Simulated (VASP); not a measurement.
# CoH (Fm-3m) in VASP: single point with PBE+D3(BJ)

Aim: the single point of CoH with PBE+D3(BJ).

Program: VASP 6.6.1. These are calculated values, not measurements. Logs are shortened: lines on timing, memory, paths and dates and some standing lists are left out, and cuts for length are marked.

### 1 Starting point

It takes space group Fm-3m (No. 225, cubic). Conventional cell: a = 3.661 Å, b = 3.661 Å, c = 3.661 Å, α = 90.00°, β = 90.00°, γ = 90.00°. Co (site symmetry m-3m) is surrounded by 6 H at 1.83 Å. H (site symmetry m-3m) is surrounded by 6 Co at 1.83 Å.

The cell comes from a database or a generator and needn't be the stable form of this composition.

### 2 Single point, PBE+D3(BJ), collinear spin, typed start

INCAR

```
SYSTEM = CoH
PREC = Accurate
ENCUT = 520
EDIFF = 1E-7
ISMEAR = 0
SIGMA = 0.1
LREAL = .FALSE.
LASPH = .TRUE.
NELM = 150
ALGO = Normal
ISIF = 2
LWAVE = .FALSE.
LCHARG = .FALSE.
ISPIN = 2
MAGMOM = 1.27 0
LORBIT = 11
LMAXMIX = 4
GGA = PE
IVDW = 12
NBANDS = 16
```

KPOINTS

```
regular mesh
0
G
  26 26 26
  0 0 0
```

POSCAR

```
CoH
1.0
    0.0000000000      1.8303520409      1.8303520409
    1.8303520409      0.0000000000      1.8303520409
    1.8303520409      1.8303520409      0.0000000000
Co H
1 1
Direct
    0.0000000000      0.0000000000      0.0000000000
    0.5000000000      0.5000000000      0.5000000000
```

Potentials or basis: VASP PAW PBE potentials, release 64 (Co, H).

Started as:

```
> cat potpaw_PBE.64/Co/POTCAR potpaw_PBE.64/H/POTCAR > POTCAR
> mpirun -np 1 vasp_std > vasp.out
```

OUTCAR:

```text
SYSTEM = CoH
   PREC = Accurate
   ENCUT = 520
   EDIFF = 1E-7
   ISMEAR = 0
   LREAL = .FALSE.
   LASPH = .TRUE.
   NELM = 150
   ISIF = 2
   ISPIN = 2
   LORBIT = 11
   GGA = PE
   IVDW = 12
 IVDW          = 12

 ion  position               nearest neighbor table
   1  0.000  0.000  0.000-   2 1.83   2 1.83   2 1.83   2 1.83   2 1.83   2 1.83
   2  0.500  0.500  0.500-   1 1.83   1 1.83   1 1.83   1 1.83   1 1.83   1 1.83

  LATTYP: Found a face centered cubic cell.
 ALAT       =     3.6607040818

  Lattice vectors:

 A1 = (   0.0000000000,   1.8303520409,   1.8303520409)
 A2 = (   1.8303520409,   0.0000000000,   1.8303520409)
 A3 = (   1.8303520409,   1.8303520409,   0.0000000000)

Analysis of symmetry for initial positions (statically):
=====================================================================
 Subroutine PRICEL returns:
 Original cell was already a primitive cell.

 Routine SETGRP: Setting up the symmetry group for a
 face centered cubic supercell.

 Subroutine GETGRP returns: Found 48 space group operations
 (whereof 48 operations were pure point group operations)
 out of a pool of 48 trial point group operations.

The static configuration has the point symmetry O_h .

Analysis of symmetry for dynamics (positions and initial velocities):
=====================================================================
 Subroutine PRICEL returns:
 Original cell was already a primitive cell.

 Routine SETGRP: Setting up the symmetry group for a
 face centered cubic supercell.

 Subroutine GETGRP returns: Found 48 space group operations
 (whereof 48 operations were pure point group operations)
 out of a pool of 48 trial point group operations.

The dynamic configuration has the point symmetry O_h .

Analysis of structural, dynamic, and magnetic symmetry:
=====================================================================
 Subroutine PRICEL returns:
 Original cell was already a primitive cell.

 Routine SETGRP: Setting up the symmetry group for a
 face centered cubic supercell.

 Subroutine GETGRP returns: Found 48 space group operations
 (whereof 48 operations were pure point group operations)
 out of a pool of 48 trial point group operations.

The overall configuration has the point symmetry O_h .

 Subroutine INISYM returns: Found 48 space group operations
 (whereof 48 operations are pure point group operations),
 and found     1 'primitive' translations

----------------------------------------------------------------------------------------

                                     Primitive cell

  volume of cell :      12.2640

  direct lattice vectors                    reciprocal lattice vectors
     0.000000000  1.830352041  1.830352041    -0.273171493  0.273171493  0.273171493
     1.830352041  0.000000000  1.830352041     0.273171493 -0.273171493  0.273171493
     1.830352041  1.830352041  0.000000000     0.273171493  0.273171493 -0.273171493

  length of vectors
     2.588508680  2.588508680  2.588508680     0.473146905  0.473146905  0.473146905

  position of ions in fractional coordinates (direct lattice)
     0.000000000  0.000000000  0.000000000
     0.500000000  0.500000000  0.500000000

  ion indices of the primitive-cell ions
   primitive index   ion index
                 1           1
                 2           2

----------------------------------------------------------------------------------------

 KPOINTS: regular mesh

Automatic generation of k-mesh.
 Grid dimensions read from file:
 generate k-points for:   26   26   26

 Generating k-lattice:

  Cartesian coordinates                     Fractional coordinates (reciprocal lattice)
    -0.010506596  0.010506596  0.010506596     0.038461538  0.000000000  0.000000000
     0.010506596 -0.010506596  0.010506596     0.000000000  0.038461538  0.000000000
     0.010506596  0.010506596 -0.010506596     0.000000000  0.000000000  0.038461538

  Length of vectors
     0.018197958  0.018197958  0.018197958

  Shift w.r.t. Gamma in fractional coordinates (k-lattice)
     0.000000000  0.000000000  0.000000000

 Subroutine IBZKPT returns following result:
 ===========================================

 Found    511 irreducible k-points:

 Following reciprocal coordinates:
            Coordinates               Weight
  0.000000  0.000000  0.000000      1.000000
  0.038462  0.000000  0.000000      8.000000
  0.076923  0.000000  0.000000      8.000000
  0.115385  0.000000  0.000000      8.000000
  0.153846  0.000000  0.000000      8.000000
  0.192308  0.000000  0.000000      8.000000
[... 16 lines left out ...]
  0.346154  0.038462  0.000000     24.000000
  0.384615  0.038462  0.000000     24.000000
 [... further k-points ...]
   k-points           NKPTS =    511   k-points in BZ     NKDIM =    511   number of bands    NBANDS=     16
   number of dos      NEDOS =    301   number of ions     NIONS =      2
   total plane-waves  NPLWV =   8000
   dimension x,y,z NGX =    20 NGY =   20 NGZ =   20
   dimension x,y,z NGXF=    40 NGYF=   40 NGZF=   40
   ions per type =               1   1
   NGX,Y,Z   is equivalent  to a cutoff of  12.84, 12.84, 12.84 a.u.
   NGXF,Y,Z  is equivalent  to a cutoff of  25.69, 25.69, 25.69 a.u.
 SYSTEM =  CoH
   PREC   = accura    normal or accurate (medium, high low for compatibility)
   ISTART =      0    job   : 0-new  1-cont  2-samecut
   ICHARG =      2    charge: 1-file 2-atom 10-const
   ISPIN  =      2    spin polarized calculation?
   LNONCOLLINEAR =      F non collinear calculations
   LSORBIT =      F    spin-orbit coupling
   LASPH  =      T    aspherical Exc in radial PAW
   ENCUT  =  520.0 eV  38.22 Ry    6.18 a.u.   4.81  4.81  4.81*2*pi/ulx,y,z
   NELM   =    150;   NELMIN=  2; NELMDL= -5     # of ELM steps
   EDIFF  = 0.1E-06   stopping-criterion for ELM
   LREAL  =      F    real-space projection
   EDIFFG = 0.1E-05   stopping-criterion for IOM
   NSW    =      0    number of steps for IOM
   IBRION =     -1    ionic relax: 0-MD 1-quasi-New 2-CG
   NFREE  =      0    steps in history (QN), initial steepest desc. (CG)
   ISIF   =      2    stress and relaxation
   ISYM   =      2    0-nonsym 1-usesym 2-fastsym
   POTIM  = 0.5000    time-step for ionic-motion
   TEBEG  =    0.0;   TEEND  =   0.0 temperature during run
   PSTRESS=    0.0 pullay stress
   NELECT =      10.0000    total number of electrons
   NUPDOWN=      -1.0000    fix difference up-down
   EMIN   =  10.00;   EMAX   =-10.00  energy-range for DOS
   EFERMI =   0.00;   METHOD = LEGACY
   ISMEAR =     0;   SIGMA  =   0.10  broadening in eV -4-tet -1-fermi 0-gaus
   EFERMI_NEDOS =   21; number of points for ismear=-14 and -15
   IALGO  =     38    algorithm
   IMIX   =      4    mixing-type and parameters
     AMIX     =   0.40;   BMIX     =  1.00
     AMIX_MAG =   1.60;   BMIX_MAG =  1.00
  volume/ion in A,a.u.               =       6.13        41.38
  Fermi-wavevector in a.u.,A,eV,Ry     =   1.529432  2.890208 31.826239  2.339163
  Thomas-Fermi vector in A             =   2.637054
   LORBIT       =     11    0 simple, 1 ext, 2 COOP (PROOUT), +10 PAW based schemes
   GGA     = PE    functional components
   LHFCALC =     F    Hartree Fock is set to
   AEXX    =    0.0000 exact exchange contribution
   IVDW    =    12    specifies the selected vdW correction
   LEPSILON=     F    determine dielectric tensor
   LRPA    =     F    only Hartree local field effects (RPA)
 spin polarized calculation
 Gauss-broadening in eV      SIGMA  =   0.10
  energy-cutoff  :      520.00
  volume of cell :       12.26
 maximum number of plane-waves:       342
   NGX =  9   NGY =  9   NGZ =  9

 number of electron      10.0000000 magnetization       1.2700000

 number of electron       9.9999993 magnetization       1.1492288

 Free energy of the ion-electron system (eV)
  ---------------------------------------------------
  ext. energy  EPLUGINS =         0.00000000
  ---------------------------------------------------
  free energy    TOTEN  =       -10.37129365 eV

  energy without entropy =      -10.36527188  energy(sigma->0) =      -10.36828277

 E-fermi :  10.5815     XC(G=0): -13.5135

 val. band max:       10.5807450928   @ k =   0.4615   0.3462   0.0000
 cond. band min:      10.5816636094   @ k =   0.3077   0.2308   0.0385
 fundamental gap:      0.0009185166
 Fermi energy:        10.5814528149

 spin component 1

 k-point     1 :       0.0000    0.0000    0.0000
  band No.  band energies     occupation
      1      -2.0990      1.00000
      2       7.8755      1.00000
      3       7.8755      1.00000
      4       7.8755      1.00000
      5       8.9960      1.00000
      6       8.9960      1.00000
[... 8 lines left out ...]
     15      45.9350      0.00000
     16      45.9350      0.00000
[... 419 lines left out ...]
 k-point    24 :       0.3846    0.0385    0.0000
  band No.  band energies     occupation
      1       2.0504      1.00000
      2       6.3219      1.00000
      3       7.8074      1.00000
      4       7.8584      1.00000
      5       9.4266      1.00000
      6       9.5344      1.00000
[... 8 lines left out ...]
     15      47.1744      0.00000
     16      48.2714      0.00000

 [... further k-points ...]

 spin component 2

 k-point     1 :       0.0000    0.0000    0.0000
  band No.  band energies     occupation
      1      -2.1238      1.00000
      2       9.1419      1.00000
      3       9.1419      1.00000
      4       9.1419      1.00000
      5      10.0683      1.00000
      6      10.0683      1.00000
[... 8 lines left out ...]
     15      46.3779      0.00000
     16      46.3779      0.00000
[... 419 lines left out ...]
 k-point    24 :       0.3846    0.0385    0.0000
  band No.  band energies     occupation
      1       2.0468      1.00000
      2       7.0987      1.00000
      3       8.8676      1.00000
      4       8.9317      1.00000
      5      10.7169      0.02767
      6      10.8350      0.00017
[... 8 lines left out ...]
     15      47.7026      0.00000
     16      48.4698      0.00000

 [... further k-points ...]

------------------------ aborting loop because EDIFF is reached ----------------------------------------

 Edisp (eV)   -0.56279

 E8    (eV) :    -0.2180

  FORCE on cell =-STRESS in cart. coord.  units (eV):
  Direction    XX          YY          ZZ          XY          YZ          ZX
  --------------------------------------------------------------------------------------
  -------------------------------------------------------------------------------------
  Total      -0.03374    -0.03374    -0.03374    -0.00000     0.00000     0.00000
  in kB      -4.40784    -4.40784    -4.40784    -0.00000     0.00000     0.00000
  external pressure =       -4.41 kB  Pullay stress =        0.00 kB

 VOLUME and BASIS-vectors are now :
 -----------------------------------------------------------------------------
  energy-cutoff  :      520.00
  volume of cell :       12.26
      direct lattice vectors                 reciprocal lattice vectors
     0.000000000  1.830352041  1.830352041    -0.273171493  0.273171493  0.273171493
     1.830352041  0.000000000  1.830352041     0.273171493 -0.273171493  0.273171493
     1.830352041  1.830352041  0.000000000     0.273171493  0.273171493 -0.273171493

 POSITION                                       TOTAL-FORCE (eV/Angst)
 -----------------------------------------------------------------------------------
      0.00000      0.00000      0.00000         0.000000      0.000000      0.000000
      1.83035      1.83035      1.83035        -0.000000     -0.000000     -0.000000
 -----------------------------------------------------------------------------------
    total drift:                                0.000000     -0.000000     -0.000000

  FREE ENERGIE OF THE ION-ELECTRON SYSTEM (eV)
  ---------------------------------------------------
  free  energy   TOTEN  =       -10.9340869002 eV

  energy  without entropy=      -10.9280651319  energy(sigma->0) =      -10.93107602

 total charge

# of ion       s       p       d       tot
------------------------------------------
    1        0.408   0.559   7.451   8.417
    2        0.514   0.043   0.000   0.556
--------------------------------------------------
tot          0.921   0.602   7.451   8.974

 magnetization (x)

# of ion       s       p       d       tot
------------------------------------------
    1       -0.008  -0.021   1.209   1.180
    2       -0.006  -0.003   0.000  -0.009
--------------------------------------------------
tot         -0.014  -0.024   1.209   1.170
```

Run time: 3.7 min. Hardware: 1 thread of Intel Xeon Platinum 8259CL at 2.50GHz (Skylake/Cascade Lake), shared host; peak memory 0.27 GiB.

What came out:

* Free energy: -10.9341 eV
* Pressure: -0.4 GPa
* Band gap on the k mesh: none (metal or under the smearing width)
* Net moment: 1.15 μB per cell
* Site moments: Co +1.18; H -0.01 μB
* Valence electrons inside the program's atomic spheres: Co 8.42; H 0.56
* Dispersion energy per atom: -0.281 eV

Caveat: pairwise dispersion overbinds metals, which lowers pressure and volume.
